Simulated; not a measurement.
Crystal: ZrSnTe.

```
Te Sn Zr
1.0
     4.09708    0.00000    0.00000
     0.00000    4.09708    0.00000
     0.00000    0.00000    8.78584
Te Sn Zr
2 2 2
Direct
  0.00000 0.50000 0.38059
  0.50000 0.00000 0.61941
  0.50000 0.50000 0.00000
  0.00000 0.00000 0.00000
  0.00000 0.50000 0.73643
  0.50000 0.00000 0.26357
```

The cell comes from a database or a generator and needn't be the stable form of this composition.

* Program: an electronic-structure code
* Task: relaxation of cell and atoms
* Functional: PBEsol
* Potentials or basis: built-in PAW
* Cutoff: 420 eV (not typed: the program's choice for these potentials)
* k mesh: 7 × 7 × 3
* Occupations: fermi-dirac, width 0.05 eV
* Spin: no spin polarisation

At the start: volume 24.58 Å³/atom.

**Question.** Where does the relaxation end?

**Answer.** It ends after 5 steps and the volume is 23.66 Å³/atom (-3.8 %); space group P4/nmm (No. 129, to 0.05 Å).

Step by step:
| step | energy change (eV) | largest force (eV/Å) | volume (Å³) |
| --- | --- | --- | --- |
| 1 | 0.0000 | 0.0501 | 147.48 |
| 2 | -0.0597 | 0.0151 | 142.39 |
| 3 | -0.0602 | 0.0347 | 141.87 |
| 4 | -0.0604 | 0.0016 | 141.93 |
| 5 | -0.0592 | 0.0016 | 141.93 |

Final structure:
```
CELL_PARAMETERS angstrom
4.04362 0.00000 0.00000
0.00000 4.04362 0.00000
0.00000 0.00000 8.68056
ATOMIC_POSITIONS crystal
Te 0.00000 0.50000 0.38172
Te 0.50000 0.00000 0.61828
Sn 0.50000 0.50000 0.00000
Sn 0.00000 0.00000 0.00000
Zr 0.00000 0.50000 0.73554
Zr 0.50000 0.00000 0.26446
```

Caveat: the plane-wave basis is chosen anew once the cell has moved, so the energies of steps on either side of that aren't comparable; the PAW data sets come from PBE, with cores solved anew for the run's functional, which leaves a small shift of forces and pressure.

The PBEsol cell relaxation behind this (6 atoms in its input) took 31 s of wall time on 2 threads of Arm Neoverse V2, with a peak memory of 0.52 GiB. The command was `dft run input.yaml --threads 2 --pin off --max-ram 5632MiB --backend cpu --events-out ev --progress --plain --runs-dir out`. The host was shared, and the program was a development build.
